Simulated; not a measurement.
**NaInSe2: pressure against volume**

NaInSe2, R-3m, a = 3.996 Å, c = 20.892 Å. The structure is a COD entry; whether it is the stable form wasn't checked. The program: r2SCAN, PAW, 500 eV, Γ-centred 9×9×9 mesh on 4 atoms, Gaussian smearing 0.02 eV; no spin polarisation. Shape and atoms are relaxed at each volume; pressure is positive in compression.

| V (Å³/atom) | P (GPa) |
| --- | --- |
| 22.632 | ? |
| 23.354 | 1.39 |
| 24.076 | 0.00 |
| 24.799 | -1.21 |
| 25.521 | -2.17 |

Q: Take V0 = 24.076 Å³/atom, fit the third-order Birch–Murnaghan form to the other rows, and predict the missing pressure.

A: With the Eulerian strain f = ½[(V0/V)^(2/3) − 1] and y = P/[3f(1 + 2f)^(5/2)], the form is the line y = B0 + 1.5 B0 (B0′ − 4) f. Rows (f, y): 0.01025, 43.0; -0.00977, 43.4; -0.01906, 41.8. Means f = -0.006193, y = 42.733; Σ(Δf)² = 0.0004487, ΣΔfΔy = 0.01401; the slope is their ratio. y = 42.93 + 31.22 f GPa, so B0 = 42.9 GPa and B0′ = 4 + 2 × (31.22)/(3 × 42.93) = 4.48. At V = 22.632, f = 0.02105, y = 43.59 and P = 3.05 GPa. The run gave 3.04 GPa, so the fit is 0.01 GPa too high, within the rms miss on the fitted rows (0.02 GPa). The form still works here, 33 % of the fitted range beyond its end.

Wall times with 4 atoms in the input, where recorded: r2SCAN fixed-volume relaxation (4 runs), 56 to 69 s each; r2SCAN cell relaxation, 1.7 min. They ran on one thread (processor not recorded). This isn't a like-for-like benchmark. The program was a development build.
